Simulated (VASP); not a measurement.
# Ge15Pt8 (a cell with a defect) in VASP: further runs

The runs below take Ge15Pt8 (a cell with a defect) through single point, with PBE.

Everything below comes from runs of VASP 6.6.1. Logs are shortened: lines on timing, memory, paths and dates and some standing lists are left out, and cuts for length are marked.

### Step 1. The structure

The cell holds a defect, 23 atoms: a = 6.165 Å, b = 11.499 Å, c = 5.798 Å, α = 90.00°, β = 90.00°, γ = 90.00°.

### Step 2. Single point, PBE

The input, INCAR:

```
SYSTEM = Ge15Pt8
ALGO = Fast ; EDIFF = 1E-7
ENCUT = 520 ; GGA = PE
ISIF = 2 ; ISMEAR = 0
LASPH = .TRUE. ; LCHARG = .TRUE.
LELF = .TRUE. ; LREAL = Auto
LVHAR = .TRUE. ; LWAVE = .FALSE.
NBANDS = 162 ; NELM = 80
PREC = Accurate ; SIGMA = 0.1
```

The input, KPOINTS:

```
k-points
0
G
  2 2 3
  0 0 0
```

The input, POSCAR:

```
Ge15Pt8
1.0
    6.1653940000      0.0000000000      0.0000000000
    0.0000000000     11.4990520000      0.0000000000
    0.0000000000      0.0000000000      5.7982760000
Pt Ge
8 15
Direct
   -0.0003096315     -0.0031862627     -0.0003564853
    0.5021333592      0.2492300235      0.2493147963
   -0.0003119022     -0.0031931328      0.4989898722
    0.5021670959      0.2480105317      0.7493239370
    0.0040205054      0.5023219305     -0.0045365209
    0.5045070923      0.7476570242      0.2493141065
    0.0040321835      0.5023360187      0.5031599048
    0.4816787054      0.7483460376      0.7493168659
    0.6287554372      0.0790584302     -0.0036183169
    0.3764447171      0.4189792341     -0.0036681593
    0.1285864294      0.1648527200      0.2493175558
    0.8744365729      0.3356399293      0.2493237645
    0.6287504091      0.0790472989      0.5022501516
    0.3764503939      0.4189854955      0.5023080999
    0.1291179444      0.1647124476      0.7493020339
    0.8745630855      0.3321685127      0.7493013441
    0.6343215048      0.5853786034     -0.0055306094
    0.3685899068      0.9132454571      0.0005810348
    0.1351795198      0.6663585833      0.2492897889
    0.8730958638      0.8295462965      0.2493087601
    0.6343228024      0.5853861692      0.5041605470
    0.3685832568      0.9132346736      0.4980390723
    0.0331832807      0.7311006159      0.7492922034
```

Potentials or basis: VASP PAW PBE potentials, release 64 (Pt, Ge_d).

Launch:

```console
> cat potpaw_PBE.64/Pt/POTCAR potpaw_PBE.64/Ge_d/POTCAR > POTCAR
> mpirun -np 1 vasp_std > vasp.out
```

OUTCAR:

```text
SYSTEM = Ge15Pt8
   EDIFF = 1E-7
   ENCUT = 520
   GGA = PE
   ISIF = 2
   ISMEAR = 0
   LASPH = .TRUE.
   LREAL = Auto
   NELM = 80
   PREC = Accurate

 ion  position               nearest neighbor table
   1  1.000  0.997  1.000-  18 2.47   9 2.47  20 2.53  11 2.54  15 2.54   3 2.90   3 2.90
   2  0.502  0.249  0.249-  11 2.50  12 2.50  10 2.56  14 2.56   9 2.57  13 2.57   4 2.90   4 2.90

   3  1.000  0.997  0.499-  22 2.47  13 2.47  20 2.53  11 2.54  15 2.54   1 2.90   1 2.90
   4  0.502  0.248  0.749-  15 2.49  16 2.49   9 2.54  13 2.54  10 2.55  14 2.55   2 2.90   2 2.90
[... 7 lines left out ...]
   8  0.482  0.748  0.749-  22 2.49  18 2.49  21 2.53  17 2.53  23 2.77   6 2.90   6 2.90
   9  0.629  0.079  0.996-   1 2.47  18 2.49   4 2.54   2 2.57  13 2.87
  10  0.376  0.419  0.996-  17 2.49   5 2.49   4 2.55   2 2.56  14 2.86
  11  0.129  0.165  0.249-   2 2.50  12 2.51   1 2.54   3 2.54  15 2.90  15 2.90
  12  0.874  0.336  0.249-   2 2.50  11 2.51   5 2.55   7 2.55  16 2.90  16 2.90
  13  0.629  0.079  0.502-   3 2.47  22 2.49   4 2.54   2 2.57   9 2.87
  14  0.376  0.419  0.502-  21 2.49   7 2.49   4 2.55   2 2.56  10 2.86
  15  0.129  0.165  0.749-  16 2.48   4 2.49   3 2.54   1 2.54  11 2.90  11 2.90
  16  0.875  0.332  0.749-  15 2.48   4 2.49   5 2.55   7 2.55  12 2.90  12 2.90
  17  0.634  0.585  0.994-   5 2.47  10 2.49   6 2.51   8 2.53  21 2.84
  18  0.369  0.913  0.001-   1 2.47   8 2.49   9 2.49   6 2.53  22 2.88  22 2.91
  19  0.135  0.666  0.249-   6 2.46  20 2.48   5 2.53   7 2.53
  20  0.873  0.830  0.249-   6 2.46  19 2.48   3 2.53   1 2.53
  21  0.634  0.585  0.504-   7 2.47  14 2.49   6 2.51   8 2.53  17 2.84
  22  0.369  0.913  0.498-   3 2.47   8 2.49  13 2.49   6 2.53  18 2.88  18 2.91
  23  0.033  0.731  0.749-   8 2.77   7 3.00   5 3.00

  LATTYP: Found a simple orthorhombic cell.
 ALAT       =     5.7982760000
 B/A-ratio  =     1.0633150267
 C/A-ratio  =     1.9831846570

  Lattice vectors:

 A1 = (   0.0000000000,   0.0000000000,   5.7982760000)
 A2 = (   6.1653940000,   0.0000000000,   0.0000000000)
 A3 = (   0.0000000000,  11.4990520000,   0.0000000000)

Analysis of symmetry for initial positions (statically):
=====================================================================
 Subroutine PRICEL returns:
 Original cell was already a primitive cell.

 Routine SETGRP: Setting up the symmetry group for a
 simple orthorhombic supercell.

 Subroutine GETGRP returns: Found  1 space group operations
 (whereof  1 operations were pure point group operations)
 out of a pool of  8 trial point group operations.

The static configuration has the point symmetry C_1 .

Analysis of symmetry for dynamics (positions and initial velocities):
[... 146 lines left out ...]
   PSTRESS=    0.0 pullay stress
   NELECT =     290.0000    total number of electrons
   NUPDOWN=      -1.0000    fix difference up-down
   EMIN   =  10.00;   EMAX   =-10.00  energy-range for DOS
   EFERMI =   0.00;   METHOD = LEGACY
   ISMEAR =     0;   SIGMA  =   0.10  broadening in eV -4-tet -1-fermi 0-gaus
   EFERMI_NEDOS =   21; number of points for ismear=-14 and -15
   IALGO  =     68    algorithm
   IMIX   =      4    mixing-type and parameters
     AMIX     =   0.40;   BMIX     =  1.00
     AMIX_MAG =   1.60;   BMIX_MAG =  1.00
  volume/ion in A,a.u.               =      17.87       120.61
  Fermi-wavevector in a.u.,A,eV,Ry     =   1.457360  2.754011 28.897398  2.123899
  Thomas-Fermi vector in A             =   2.574171
   LORBIT       =      0    0 simple, 1 ext, 2 COOP (PROOUT), +10 PAW based schemes
   GGA     = PE    functional components
   LHFCALC =     F    Hartree Fock is set to
   AEXX    =    0.0000 exact exchange contribution
   IVDW    =     0    specifies the selected vdW correction
   LEPSILON=     F    determine dielectric tensor
   LRPA    =     F    only Hartree local field effects (RPA)
 non-spin polarized calculation
 RMM-DIIS sequential band-by-band and
 Gauss-broadening in eV      SIGMA  =   0.10
  energy-cutoff  :      520.00
  volume of cell :      411.08
 maximum number of plane-waves:     11102
 NGX is ok and might be reduce to    48
   NGX = 23   NGY = 43   NGZ = 21

 number of electron     290.0000044 magnetization

 Free energy of the ion-electron system (eV)
  ---------------------------------------------------
  ext. energy  EPLUGINS =         0.00000000
  ---------------------------------------------------
  free energy    TOTEN  =      -122.23858421 eV

  energy without entropy =     -122.18598718  energy(sigma->0) =     -122.21228569

 E-fermi :   7.7798     XC(G=0): -11.7157

 val. band max:        7.7571699221   @ k =   0.5000   0.5000   0.0000
 cond. band min:       7.7961069462   @ k =   0.5000   0.5000   0.3333
 fundamental gap:      0.0389370242
 Fermi energy:         7.7798169277

 k-point     1 :       0.0000    0.0000    0.0000
  band No.  band energies     occupation
      1     -17.0552      2.00000
      2     -17.0478      2.00000
      3     -17.0234      2.00000
      4     -16.9948      2.00000
      5     -16.9884      2.00000
      6     -16.9881      2.00000
[... 1269 lines left out ...]
    156      10.1984      0.00000
    157      10.4270      0.00000
 [bands above 157 left out]

------------------------ aborting loop because EDIFF is reached ----------------------------------------

  FORCE on cell =-STRESS in cart. coord.  units (eV):
  Direction    XX          YY          ZZ          XY          YZ          ZX
  --------------------------------------------------------------------------------------
  -------------------------------------------------------------------------------------
  Total       16.7731339      7.0548092      7.2375031     -0.9091072     -0.0021384     -0.0009794
  in kB       65.3736961     27.4962900     28.2083439     -3.5432675     -0.0083346     -0.0038172
  external PRESSURE =      40.3594433 kB  Pullay stress =       0.0000000 kB

 VOLUME and BASIS-vectors are now :
 -----------------------------------------------------------------------------
  energy-cutoff  :      520.00
  volume of cell :      411.08
      direct lattice vectors                 reciprocal lattice vectors
     6.165394000  0.000000000  0.000000000     0.162195636  0.000000000  0.000000000
     0.000000000 11.499052000  0.000000000     0.000000000  0.086963691  0.000000000
     0.000000000  0.000000000  5.798276000     0.000000000  0.000000000  0.172465057

 POSITION                                       TOTAL-FORCE (eV/Angst)
 -----------------------------------------------------------------------------------
      6.16348     11.46241      5.79621        -0.019620     -0.007513      0.015150
      3.09585      2.86591      1.44560         0.002351      0.005843      0.000751
      6.16347     11.46233      2.89328        -0.020843     -0.007385     -0.008331
      3.09606      2.85189      4.34479        -0.017047      0.006868     -0.003146
      0.02479      5.77623      5.77197         0.005985     -0.010485     -0.012128
      3.11048      8.59735      1.44559         0.004409     -0.026486     -0.000553
[... 15 lines left out ...]
      2.27246     10.50133      2.88777         0.012621      0.030863     -0.026476
      0.20459      8.40696      4.34460         0.142863     -0.076643      0.000126
 -----------------------------------------------------------------------------------
    total drift:                                0.011299     -0.003985      0.004924

  FREE ENERGIE OF THE ION-ELECTRON SYSTEM (eV)
  ---------------------------------------------------
  free  energy   TOTEN  =      -122.2385842059 eV

  energy  without entropy=     -122.1859871772  energy(sigma->0) =     -122.21228569
```

stdout:

```text
[... 14 lines left out ...]
```

Run time: 11 min. Hardware: 1 thread of Intel Xeon 6975P-C (Granite Rapids), shared host; peak memory 0.68 GiB.

What came out:

- Free energy: -122.2386 eV
- Pressure: 4.0 GPa
- Largest force: 0.162 eV/Å
- Band gap on the k mesh: none (metal or under the smearing width)

Forces on the atoms (eV/Å):
```
Pt  -0.020 -0.008  0.015
Pt   0.002  0.006  0.001
Pt  -0.021 -0.007 -0.008
Pt  -0.017  0.007 -0.003
Pt   0.006 -0.010 -0.012
Pt   0.004 -0.026 -0.001
Pt   0.006 -0.008  0.010
Pt  -0.098  0.003  0.000
Ge  -0.012 -0.024  0.005
Ge  -0.010  0.025 -0.002
Ge  -0.031  0.046  0.000
Ge   0.024 -0.014  0.000
Ge  -0.012 -0.023 -0.005
Ge  -0.010  0.025  0.002
Ge  -0.014  0.010  0.000
Ge   0.026  0.011  0.000
Ge  -0.009 -0.002 -0.017
Ge   0.013  0.030  0.027
Ge   0.003  0.010  0.000
Ge   0.024 -0.003  0.000
Ge  -0.009 -0.002  0.016
Ge   0.013  0.031 -0.026
Ge   0.143 -0.077  0.000
```

Stress tensor (GPa, compression positive):
```
 6.54 -0.35  0.00
-0.35  2.75  0.00
 0.00  0.00  2.82
```

Levels at points of the mesh, in eV from the Fermi level:
| k point | band 141 | band 142 | band 143 | band 144 | band 145 | band 146 | band 147 | band 148 | band 149 | band 150 |
| --- | --- | --- | --- | --- | --- | --- | --- | --- | --- | --- |
| (0.00, 0.00, 0.00) | -1.35 | -1.31 | -1.16 | -0.94 | -0.63 | -0.44 | 0.03 | 0.28 | 0.40 | 0.72 |
| (0.50, 0.00, 0.00) | -0.82 | -0.46 | -0.42 | -0.32 | -0.12 | 0.14 | 0.25 | 0.52 | 0.86 | 0.94 |
| (0.00, 0.50, 0.00) | -0.86 | -0.78 | -0.68 | -0.63 | -0.51 | -0.05 | 0.07 | 0.12 | 0.23 | 0.47 |
| (0.50, 0.50, 0.00) | -1.16 | -0.91 | -0.54 | -0.33 | -0.25 | -0.02 | 0.15 | 0.52 | 0.69 | 0.69 |

Caveat: the k mesh is coarse (spacing up to 0.51 Å⁻¹), so the values aren't converged.

### Step 3. Single point, PBE

The input, INCAR:

```
  ALGO = Fast
  EDIFF = 1E-6
  ENCUT = 520
  GGA = PE
  ISIF = 2
  ISMEAR = 0
  LASPH = T
  LCHARG = F
  LREAL = Auto
  LWAVE = F
  NBANDS = 162
  NELM = 80
  PREC = Accurate
  SIGMA = 0.1
```

The input, KPOINTS:

```
k-points
0
Gamma
  2 2 3
```

The input, POSCAR:

```
Ge15Pt8
1.0
    6.1653940000      0.0000000000      0.0000000000
    0.0000000000     11.4990520000      0.0000000000
    0.0000000000      0.0000000000      5.7982760000
Pt Ge
8 15
Direct
   -0.0059306834     -0.0007789338     -0.0052131013
    0.4979620118      0.2511969682      0.2494586322
   -0.0058974333     -0.0007598018      0.5039384120
    0.4977015256      0.2534441970      0.7493961998
    0.0007178779      0.5038885814      0.0013317752
    0.4894134908      0.7537991828      0.2494450074
    0.0007037669      0.5039185839      0.4975139162
    0.5118779108      0.7509306854      0.7495114065
    0.6214048932      0.0816522092     -0.0034843115
    0.3717567766      0.4219387824     -0.0025800773
    0.1258412682      0.1654069396      0.2493539459
    0.8728639240      0.3348796057      0.2494453524
    0.6214005139      0.0815827253      0.5023415581
    0.3717705632      0.4220094839      0.5014869937
    0.1249861728      0.1691197674      0.7493655011
    0.8715794968      0.3366810586      0.7493824026
    0.6318488324      0.5877550602      0.0024924650
    0.3647917716      0.9161430003     -0.0068946356
    0.1197109220      0.6728825994      0.2493415284
    0.8588743882      0.8360507457      0.2493349747
    0.6318814337      0.5878133258      0.4964846447
    0.3647747411      0.9160882132      0.5059039963
   -0.0645520789      0.7910922570      0.7493637764
```

Potentials or basis: VASP PAW PBE potentials, release 64 (Pt, Ge_d).

Launch:

```console
> cat potpaw_PBE.64/Pt/POTCAR potpaw_PBE.64/Ge_d/POTCAR > POTCAR
> mpirun -np 1 vasp_std > vasp.out
```

It took 19 min on 1 thread of Intel Xeon Platinum 8488C (Sapphire Rapids), shared host; peak memory 0.67 GiB.

Results (log left out):

| Quantity | Value |
| --- | --- |
| Free energy | -122.2669 eV |
| Pressure | 4.4 GPa |
| Largest force | 0.010 eV/Å |
| Band gap on the k mesh | none (metal or under the smearing width) |

Forces on the atoms (eV/Å):
```
Pt   0.001  0.000 -0.006
Pt  -0.006  0.007 -0.001
Pt   0.000 -0.002  0.006
Pt  -0.002 -0.002  0.001
Pt  -0.001 -0.002 -0.005
Pt   0.001 -0.008 -0.001
Pt   0.002 -0.002  0.005
Pt  -0.001 -0.008  0.002
Ge   0.001 -0.001  0.002
Ge  -0.003  0.003  0.004
Ge   0.000  0.003  0.001
Ge   0.002 -0.002  0.000
Ge   0.000  0.002 -0.002
Ge  -0.002  0.000 -0.004
Ge  -0.001  0.002  0.000
Ge   0.003  0.001  0.001
Ge   0.003 -0.001 -0.003
Ge   0.000  0.003  0.003
Ge   0.008  0.001  0.000
Ge  -0.005  0.000  0.002
Ge   0.003 -0.002  0.001
Ge  -0.001  0.004 -0.005
Ge  -0.001  0.001  0.000
```

Stress tensor (GPa, compression positive):
```
 6.71 -0.43  0.00
-0.43  3.33  0.00
 0.00  0.00  3.03
```

Levels at points of the mesh, in eV from the Fermi level:
```tsv
k point	band 143	band 144	band 145	band 146	band 147	band 148
(0.00, 0.00, 0.00)	-1.16	-0.85	-0.66	-0.43	0.05	0.29
(0.50, 0.00, 0.00)	-0.39	-0.33	-0.12	0.13	0.20	0.58
(0.00, 0.50, 0.00)	-0.67	-0.50	-0.45	-0.10	0.08	0.12
(0.50, 0.50, 0.00)	-0.52	-0.33	-0.25	-0.02	0.13	0.54
```

Caveat: the k mesh is coarse (spacing up to 0.51 Å⁻¹), so the values aren't converged. The run has no spin-orbit coupling, so splittings on Pt are missing.

(Continued in part 2 of 2.)
